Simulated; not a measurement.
Input and command of a calculation (plane waves; scalar-relativistic PAW potentials unless the input names others):

```yaml
crystal:
  lattice:
    - [3.2403848331, 0.0, 0.0]
    - [0.0, 7.4949178991, 0.0]
    - [1.6201924165, -2.1331813908, 3.8586630959]
  atoms:
    - { symbol: Nb, position: [0.1592573681, 0.799948567, 0.6814852639] }
    - { symbol: Nb, position: [0.8407426319, 0.200051433, 0.3185147361] }
    - { symbol: P, position: [0.402787578, 0.8986468141, 0.194424844] }
    - { symbol: P, position: [0.597212422, 0.1013531859, 0.805575156] }
    - { symbol: P, position: [0.8656168903, 0.5259152984, 0.2687662195] }
    - { symbol: P, position: [0.1343831097, 0.4740847016, 0.7312337805] }
basis:
  ecutwfc: 420
kpoints:
  mp_grid: { grid: [11, 5, 9] }
hamiltonian:
  xc: pbesol
  pseudopotentials: { kind: nc }
scf:
  occupations: { method: gaussian, width: 0.1 }
  max_iter: 60
output:
  forces: true
  eigenvalues: true
  stress: true
magnetization:
  spin_polarized: true
  spin_orbit: true
```

```bash
dft run input.yaml --threads 2 --pin off --max-ram 5120MiB --backend cpu --events-out ev --progress --plain --runs-dir out
```

Task: What is wrong with this input?

Result: The program refuses it, because of spin-orbit coupling on scalar files and without noncollinear: true (magnetization: not typed → {"spin_polarized": true, "spin_orbit": true}; hamiltonian.pseudopotentials: not typed → {"kind": "nc"}). Without those keys it is accepted.

Abridged log:
```
Error: 2 input errors — fix all and re-run
  1. inconsistent input (magnetization.spin_orbit, magnetization.noncollinear): true requires noncollinear: true — spin–orbit coupling acts on 2-spinor wavefunctions; set both flags
  2. inconsistent input (magnetization.spin_orbit, hamiltonian.pseudopotentials.kind): true requires a fully-relativistic hamiltonian.pseudopotentials.kind (nc_fr or paw_fr), or kind: all_electron without datasets and paw, which then solves Dirac's equation on LAPW. paw_fr resolves this project's PAW files (source: dft) by j as it reads them
```